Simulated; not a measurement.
Level of theory: DFT PBE, scalar-relativistic, plane waves, PAW. Settings: cutoff 420 eV, Γ-centred meshes spaced at most about 0.3 Å⁻¹, and about 0.25 Å⁻¹ or finer for metals (2π included), Gaussian smearing. No spin polarisation.

Each guess is relaxed in cell and atoms at zero pressure, on a coarse mesh first where it starts far from rest and then on a converged one. The steps can't lower the symmetry of the start, but it can rise. Energies are static (0 K, no zero-point motion).

Two unrelaxed guesses for Bi₂Se₃:

A.

```
Bi Se
1.0
     5.35319    0.00000    0.00000
    -2.67659    4.63600    0.00000
     0.00000    0.00000    6.34714
Bi Se
2 3
Direct
  0.00000 0.00000 0.28884
  0.00000 0.00000 0.71116
  0.33333 0.66667 0.00000
  0.66667 0.33333 0.31949
  0.66667 0.33333 0.68051
```

B.

```
Bi Se
1.0
    -3.02987    3.02987    4.03824
     3.02987   -3.02987    4.03824
     3.02987    3.02987   -4.03824
Bi Se
2 3
Direct
  0.75000 0.25000 0.50000
  0.25000 0.75000 0.50000
  0.50000 0.00000 0.50000
  0.00000 0.50000 0.50000
  0.50000 0.50000 0.00000
```

Problem. Which guess leads to the lower structure, and by how much?

Solution. A ends lower, by 0.55 eV/atom. A: P-6m2 at 31.5 Å³/atom → P-6m2 at 34.3 Å³/atom; B: I4/mmm at 29.7 Å³/atom → I4/mmm at 30.9 Å³/atom. Counting Se atoms around Bi (those within 1.25 times the shortest such distance or 1.15 times the sum of covalent radii, 1.27 where that leaves under three), the end of A has Bi 6 and the end of B has Bi 2. The end of B holds Se–Se nets (shortest 2.58 Å); in the end of A the shortest Se–Se distance is 4.17 Å. End of A. Conventional cell: a = 4.174 Å, c = 11.379 Å. Bi has 3 Se at 2.87 Å and 3 Se at 3.13 Å; Se on a site of symmetry -6m2 is surrounded by 6 Bi at 3.13 Å; Se on a site of symmetry 3m has 3 Bi at 2.87 Å. End of B. Conventional cell: a = 5.156 Å, c = 11.607 Å. Bi is surrounded by 2 Se at 2.90 Å; around Se on a site of symmetry mmm lie 2 Se at 2.58 Å and 2 Bi at 2.90 Å; Se on a site of symmetry 4/mmm has 4 Se at 2.58 Å.

Ends held by symmetry can be saddle points. Neither end is the lowest form computed: that has the tetradymite type, space group R-3m (No. 166), is reached from a cell as deposited in COD and lies 16 meV/atom below the better end. Weakly bound directions are ill-defined at this level, which has no dispersion term (P-6m2), and this can change margins and order among such cells. Spin–orbit coupling, which can matter for Bi, is left out. Some structure types and database cells were kept out of the candidates from the start, so a known form may be missing.
